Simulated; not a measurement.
Runs of the program on TlBr. It takes space group Pm-3m (No. 221, cubic). Conventional cell: a = 3.980 Å, b = 3.980 Å, c = 3.980 Å, α = 90.00°, β = 90.00°, γ = 90.00°. Around Tl (site symmetry m-3m) lie 8 Br at 3.45 Å. Around Br (site symmetry m-3m) lie 8 Tl at 3.45 Å.

```tsv
task	level	cell	k mesh	cutoff (eV)	gap on the mesh (eV)	pressure (GPa)	relaxed volume (Å³/atom)
relaxation of cell and atoms	BLYP+D4	relaxed	7 × 7 × 7	-	2.51	0.0	(b)
phonons	PBEsol	as given	5 × 5 × 5	147	2.51	-	-
band structure	revPBE	as given	7 × 7 × 7	136	-	2.7	-
relaxation of cell and atoms	PBEsol+D3(BJ)	relaxed	7 × 7 × 7	-	2.04	0.0	28.35
relaxation of cell and atoms	RPBE+D4	relaxed	7 × 7 × 7	-	2.60	0.0	(a)
```

Alike in all rows: potentials or basis all-electron LAPW, scalar-relativistic; no spin polarisation; smearing fermi-dirac 0.05 eV; basis error allowed 0.001 eV/atom.

Q: Fill in the values left out.

A: (a) 35.51; (b) 35.54.

Caveats: spin-orbit coupling is left out, which as a rule narrows the gap of such compounds by several tenths of an eV (some runs); an odd mesh through Γ misses points on the zone boundary, where band edges often lie (some runs); the volume moved by +13 % from the deposited cell, more than functionals usually miss (some runs); spin-orbit coupling is left out, which moves the levels of the heavy elements (some runs); the volume moved by -10 % from the deposited cell, more than functionals usually miss (some runs).

A k mesh can miss the band edges, and the runs leave out spin-orbit coupling on Br, Tl.

Runs at the PBE level aren't shown here.

Wall-clock times: revPBE band structure (2 atoms), 9.8 s; PBEsol phonon run, 12 s; PBEsol+D3(BJ) cell relaxation (2 atoms), 18 s; RPBE+D4 cell relaxation (2 atoms), 26 s; BLYP+D4 cell relaxation (2 atoms), 33 s. They ran on one thread of Arm Neoverse V1 or Intel Xeon Platinum 8375C (Ice Lake). The times give a sense of scale, and aren't a controlled comparison. The hosts were shared with other jobs. The program was a development build.
